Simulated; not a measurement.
The cell is the one relaxed in the Materials Project (mp-429), not relaxed further here; entries there can be hypothetical.

An input for ZnNi and the output that it gave: DFT, r2SCAN, all-electron PAW with datasets made for the crystal, scalar-relativistic.

Command: `dft run input.yaml --threads 1 --pin off --max-ram 2048MiB --backend cpu --events-out ev --progress --plain --runs-dir out` The run took 43 s on 1 thread of Arm Neoverse V1 (shared host).

```yaml
crystal:
  lattice:
    - [2.6965751011, 0.0, 0.0]
    - [0.0, 2.6965751011, 0.0]
    - [0.0, 0.0, 3.18195338]
  atoms:
    - { symbol: Zn, position: [0.5, 0.5, 0.5] }
    - { symbol: Ni, position: [0.0, 0.0, 0.0] }
kpoints:
  mp_grid: { grid: [12, 12, 10] }
  band_path:
    path:
      - [0.0, 0.0, 0.0]
      - [0.0, 0.5, 0.0]
      - [0.5, 0.5, 0.0]
      - [0.0, 0.0, 0.0]
      - [0.0, 0.0, 0.5]
      - [0.0, 0.5, 0.5]
      - [0.5, 0.5, 0.5]
      - [0.0, 0.0, 0.5]
      - [0.0, 0.5, 0.0]
    npoints: 8
scf:
  occupations: { method: fermi_dirac, width: 0.03 }
hamiltonian:
  xc: r2scan
  pseudopotentials: { kind: all_electron, datasets: crystal }
output:
  forces: true
  stress: true
  eigenvalues: true
  efg: { contact_densities: true }
```

What the program printed:

```
hamiltonian.pseudopotentials.datasets: crystal makes datasets for this crystal and solves the spheres of its atoms anew in each pass: cutoff 320.0 eV, the density's 2240.0 eV; for an error of 0.50 meV an atom under PBE, 1.0 meV for the cell; an energy difference from a run of another recipe may be off by several times the error for the cell, under r2SCAN by more, where some 0.1 meV an atom stays at smaller errors; Ni in spheres of 1.238 Å, 18 of its electrons in bands; Zn in spheres of 1.238 Å, 12 of its electrons in bands
Engine: dft
Pseudopotentials: kind: all_electron
Pseudopotential: Zn, paw, valence charge 12, recommended cutoff 320 eV (normal), Koelling and Harmon's equation, gaussian nucleus
Pseudopotential: Ni, paw, valence charge 18, recommended cutoff 320 eV (normal), Koelling and Harmon's equation, gaussian nucleus
Functional definition: r2SCAN
  parameter k0 = 0.174
  parameter k1 = 0.065
  parameter a1 = 4.9479
  exchange = r2scan_x(k0 = k0, k1 = k1, a1 = a1)
  correlation = r2scan_c
Crystal: 2 atoms, lattice volume = 23.138 Å³
Basis set: ecut = 320 eV, 285 PW (Γ), exchange–correlation on 72×72×75 points (27 copies of the dense FFT grid, shifted against one another)
Bands: 19, of which v1, the nominal top of the filled ones, is band 15 counted from 1 (14 counted from 0)
Symmetry: 16 space group operations
Space group: P4/mmm (ITA 123), of the structure as read, at distance tolerance 2.8e-5 Å
k-points: 168 of 1440
Non-local potential: Zn, projectors of the file, l = 0: 1, l = 1: 1, l = 2: 2
Non-local potential: Ni, projectors of the file, l = 0: 3, l = 1: 2, l = 2: 2
PAW form: soft (Blöchl's): semilocal exchange-correlation on the pseudo side does not see the compensation charge
PAW one-centre angular grid: Zn, 590 points (default); XC on its mesh's 1889 points in the sphere
PAW one-centre angular grid: Ni, 590 points (default); XC on its mesh's 1899 points in the sphere
Initial density: superposition of atomic densities (neutral atoms: chi_scale 0, normalization atom)
Initial wavefunctions: pseudopotential atomic-orbital guess
Functional: x = r2scan, c = r2scan; τ floored in thin density (d = 2e-4 eV/Å³)
iter 1 solved again at ethr=9.38e-3 eV; its pass at ethr=1.00e-1 eV (dr2=2.81e0 eV) is discarded
SCF iter   1: F=—  HF=-90271.911528 eV  |F-HF|=—  |Δ(HF+E_count)|=         —  Δρ=1.23e-1  dr2=2.85e0  dr2_τ=8.79e-3  ethr=9.38e-3  ⟨swp⟩=2.1  Hψ=16058  notcnv=0
preconditioner: auto → none  [metal: Δε(μ)=0.010 eV  Ē_g=11.480 eV  σ=0.030 eV  W_gap=0.08  n_scr=6 (ndim 8)  ℏωp=36.2 eV  f_vac=0.000  D(μ)=0.85/eV (n_scr^D=6)  sad-step TF]
SCF iter   2: F=—  HF=-90272.075102 eV  |F-HF|=—  |Δ(HF+E_count)|=   1.64e-1  Δρ=8.92e-2  dr2=2.03e0  dr2_τ=1.00e-2  ethr=9.38e-3  ⟨swp⟩=3.1  Hψ=7601  notcnv=0  defer=1
SCF iter   3: F=—  HF=-90271.451946 eV  |F-HF|=—  |Δ(HF+E_count)|=   6.23e-1  Δρ=3.83e-2  dr2=2.90e-1  dr2_τ=4.08e-4  ethr=6.76e-3  ⟨swp⟩=3.0  Hψ=7282  notcnv=0
SCF iter   4: F=—  HF=-90271.421749 eV  |F-HF|=—  |Δ(HF+E_count)|=   3.02e-2  Δρ=1.18e-2  dr2=3.81e-2  dr2_τ=7.50e-5  ethr=9.66e-4  ⟨swp⟩=3.1  Hψ=6845  notcnv=0  defer=2
iter 5 solved again at ethr=2.78e-6 eV; its pass at ethr=1.27e-4 eV (dr2=8.35e-4 eV) is discarded
SCF iter   5: F=—  HF=-90271.425575 eV  |F-HF|=—  |Δ(HF+E_count)|=   3.83e-3  Δρ=3.19e-3  dr2=8.44e-4  dr2_τ=1.27e-5  ethr=2.78e-6  ⟨swp⟩=2.2  Hψ=14905  notcnv=0  defer=4
SCF iter   6: F=—  HF=-90271.430929 eV  |F-HF|=—  |Δ(HF+E_count)|=   5.35e-3  Δρ=2.27e-3  dr2=5.08e-4  dr2_τ=1.75e-6  ethr=2.78e-6  ⟨swp⟩=3.0  Hψ=6817  notcnv=0  defer=1
SCF iter   7: F=—  HF=-90271.435193 eV  |F-HF|=—  |Δ(HF+E_count)|=   4.26e-3  Δρ=7.41e-4  dr2=1.38e-4  dr2_τ=1.17e-7  ethr=1.69e-6  ⟨swp⟩=3.0  Hψ=8401  notcnv=0  defer=1
SCF iter   8: F=—  HF=-90271.435226 eV  |F-HF|=—  |Δ(HF+E_count)|=   3.31e-5  Δρ=1.46e-4  dr2=2.89e-6  dr2_τ=2.27e-7  ethr=4.61e-7  ⟨swp⟩=3.0  Hψ=7288  notcnv=0
SCF iter   9: F=—  HF=-90271.435231 eV  |F-HF|=—  |Δ(HF+E_count)|=   4.69e-6  Δρ=9.12e-5  dr2=1.67e-6  dr2_τ=2.16e-9  ethr=9.62e-9  ⟨swp⟩=3.0  Hψ=7105  notcnv=0
SCF iter  10: F=—  HF=-90271.435231 eV  |F-HF|=—  |Δ(HF+E_count)|=   5.74e-8  Δρ=2.23e-5  dr2=1.22e-7  dr2_τ=3.95e-10  ethr=5.56e-9  ⟨swp⟩=3.0  Hψ=6364  notcnv=0
SCF iter  11: F=-90271.435231 eV  HF=-90271.435231 eV  |F-HF|=6.46e-9  |Δ(HF+E_count)|=   6.34e-9  Δρ=1.95e-6  dr2=5.47e-10  dr2_τ=9.97e-12  ethr=4.06e-10  ⟨swp⟩=2.6  Hψ=5886  notcnv=0  defer=1
SCF 1 converged in 11 iterations: F = -90271.435230 eV  dr2 = 5.47e-10
  Residual-converged pass: ⟨swp⟩=3.1  Hψ=7560  notcnv=0  max |occ|·‖R‖ = 5.1e-6 eV (tolerance 5.3e-6 eV)  dr2=6.00e-10  dr2_τ=1.04e-11  dr2_onsite=2.67e-8  max |Δocc| = 1.7e-10
  greatest PAW one-centre occupation: 1.004 electrons in one spin orbital (limit 2), on the Ni atom at site 1 (counted from 0), in its partial waves of l = 1
NSCF: frozen V_eff on 65 k-points
SCF converged after 11 iterations
Free energy (F): -90271.435230 eV
Harris-Foulkes:  -90271.435230 eV  (|F-HF|=6.46e-9)
Internal energy: -90271.433426 eV  (E = F + TS)
E sigma→0 (E₀):  -90271.434328 eV
Entropy (-TS):   -0.001804 eV (-0.902 meV/atom)
Past the cutoff: the bands carry plane waves up to 2.50 times it, of which those up to 1.5 times it add -0.001010 eV an atom, each by itself; the spheres take 0.001003 eV an atom off the energy for waves past 2.50 times it
Past the cutoffs: a stress includes 0.0061 GPa for waves and charges beyond them, in addition to the slope of what the spheres take
In the spheres:  the bands' charges fall short by 3.9e-6 e at most (sound up to 1e-3)
Fermi energy:    17.616829 eV
--- Per-component energies (eV) ---
  The terms above E_closure are by the made datasets' own strengths, without shells solved beside the bands.
--- Forces (eV/Å), atoms counted from 1 ---
  atom   1  Zn     0.00000000     0.00000000     0.00000000
  atom   2  Ni    -0.00000000     0.00000000     0.00000000
  max |Σ_I F_I| component: 6.41e-31 eV/Å
--- Stress (GPa, compression-positive) ---
       -0.453778       0.000000       0.000000
        0.000000      -0.453778       0.000000
        0.000000       0.000000       0.320281
  P = ⅓ Tr σ = -0.1958 GPa (-1.958 kbar)
--- PAW observables at the nuclei: V_zz in 10²¹ V/m², potentials from the cell's mean, atoms counted from 1 ---
  atom   1  Zn V_zz =    -1.267938   η = 0.0000   by run symmetry: allowed
            electrostatic potential = -3951.371670 V   contact ρ = 166433.584211 e/Å³
  atom   2  Ni V_zz =    +1.416530   η = 0.0000   by run symmetry: allowed
            electrostatic potential = -3575.990501 V   contact ρ = 130272.547527 e/Å³
--- Band table (eV; the first three rows and the last of 168) ---
  k-point 0: bands = ["-89.0044", "-47.9329", "-47.9062", "-47.9062", "6.7562", "9.5013", "9.5766", "10.4545", "10.4545", "10.6378", "15.1138", "15.2770", "16.5848", "16.5848", "16.7556", "21.4880", "27.7070"]
  k-point 1: bands = ["-89.0044", "-47.9336", "-47.9061", "-47.9061", "6.9164", "9.5166", "9.6077", "10.4521", "10.4521", "10.6413", "15.0992", "15.2162", "16.5319", "16.5319", "16.7509", "20.4507", "27.9604"]
  k-point 2: bands = ["-89.0043", "-47.9355", "-47.9061", "-47.9061", "7.3845", "9.5572", "9.6998", "10.4459", "10.4459", "10.6505", "14.9451", "15.0605", "16.3983", "16.3983", "16.7387", "18.6407", "28.6927"]
  k-point 167: bands = ["-88.9964", "-47.9518", "-47.9518", "-47.9307", "9.5748", "9.8284", "9.8284", "10.7334", "10.9676", "13.9598", "14.2187", "14.2187", "16.7663", "17.3091", "23.2177", "23.2177", "23.4152"]
```

Spin polarisation is left out, and whether a magnetic state lies lower isn't shown here.
